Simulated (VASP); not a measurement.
The system is LaGe3Rh.

```xyz
5
Lattice="-2.2161 2.2161 5.0507 2.2161 -2.2161 5.0507 2.2161 2.2161 -5.0507" Properties=species:S:1:pos:R:3 pbc="T T T"
La    0.0000    0.0000    5.8455
Rh    0.0000    0.0000    2.4130
Ge    0.0000    0.0000    0.0038
Ge    0.0000    2.2161    3.4539
Ge    2.2161    0.0000    3.4539
```

The cell is a database's computed one.

| Property | Result |
| --- | --- |
| Program | VASP 6.6.1 |
| Task | relaxation of cell and atoms |
| Functional | AM05 |
| Potentials or basis | VASP PAW PBE potentials, release 64 (La, Rh_pv, Ge_d) |
| Cutoff | 600 eV |
| k mesh | 7 × 7 × 7 |
| Occupations | fermi-dirac, width 0.05 eV |
| Spin | no spin polarisation |

At the start: pressure -2.9 GPa; volume 19.84 Å³/atom.

Q: Where does the relaxation end?

A: Over 11 steps the energy falls by 4.9 meV/atom and the volume is 19.31 Å³/atom (-2.7 %); space group I4mm (No. 107, to 0.05 Å).

The path:
```csv
step,energy change (eV),largest force (eV/Å),pressure (GPa),volume (Å³)
1,0.0000,0.0556,-2.88,99.22
2,-0.0003,0.1792,3.16,94.18
3,-0.0240,0.0585,0.01,96.63
4,-0.0240,0.0568,-0.05,96.69
5,-0.0244,0.0396,-0.05,96.65
6,-0.0245,0.0290,-0.05,96.61
7,-0.0246,0.0306,-0.04,96.60
8,-0.0247,0.0154,0.01,96.51
9,-0.0247,0.0148,0.04,96.51
10,-0.0247,0.0044,-0.06,96.54
11,-0.0247,0.0073,-0.03,96.54
```

Final structure:
```
CELL_PARAMETERS angstrom
-2.19653 2.19653 5.00253
2.19653 -2.19653 5.00253
2.19653 2.19653 -5.00253
ATOMIC_POSITIONS crystal
La 0.57931 0.57931 0.00000
Rh 0.23832 0.23832 0.00000
Ge 0.99975 0.99975 0.00000
Ge 0.84221 0.34221 0.50000
Ge 0.34221 0.84221 0.50000
```

Caveat: the PAW data sets were made with another functional, which shifts forces and pressure a little.

Timing: the AM05 cell relaxation behind this (5 atoms in its input) needed 15 min of wall time on one MPI rank of Intel Xeon 6975P-C (Granite Rapids). The command was `mpirun -np 1 vasp_std > vasp.out`. The host was shared with other jobs, which can slow a run.
